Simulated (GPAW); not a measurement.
Crystal: SrFeO3.

```
CELL_PARAMETERS angstrom
3.82881 0.00000 0.00000
0.00000 3.82881 0.00000
0.00000 0.00000 3.82881
ATOMIC_POSITIONS crystal
Sr 0.00000 0.00000 0.00000
Fe 0.50000 0.50000 0.50000
O 0.50000 0.50000 0.00000
O 0.50000 0.00000 0.50000
O 0.00000 0.50000 0.50000
```

The cell is a database's computed one.

Base run:

| Quantity | Value |
| --- | --- |
| Program | GPAW 26.7.0 |
| Functional | PBEsol |
| Potentials or basis | PAW data sets generated in the run's folder for this functional |
| Cutoff | 800 eV |
| Basis | pw |
| k mesh | 5 × 5 × 5 |
| Occupations | fermi-dirac, width 0.05 eV |
| Spin | collinear spin, ferromagnetic start |
| Starting moments | [0.0, 3.0, 0.0, 0.0, 0.0] μB |
| Hubbard terms | Fe d U = 2 eV |

Its results: band gap on the k mesh none (metal or under the smearing width); pressure 0.4 GPa; net moment 3.84 μB per cell; site moments Sr +0.01; Fe +3.35; O +0.09 μB.

Problem. After a change of settings the same cell gave: band gap on the k mesh none (metal or under the smearing width); pressure 2.5 GPa; net moment 4.00 μB per cell; site moments Sr +0.01; Fe +3.60; O +0.07 μB. Which change was it?
A. hubbard terms from Fe d U = 2 eV to Fe d U = 6 eV
B. hubbard terms from Fe d U = 2 eV to none
C. hubbard terms from Fe d U = 2 eV to Fe d U = 3 eV

Solution. C.

Caveats: a cell with one magnetic atom can't hold antiferromagnetic order, which such compounds often take.

Not every run made on this cell is shown here.

Wall time of the runs with 5 atoms in the input: PBEsol single point, 39 s; PBEsol+U single point (6 runs), 38 to 42 s each; LDA band structure, 2.4 min. They ran on one thread of Arm Neoverse V2. The times give a sense of scale, and aren't a controlled comparison. The hosts were shared with other jobs.
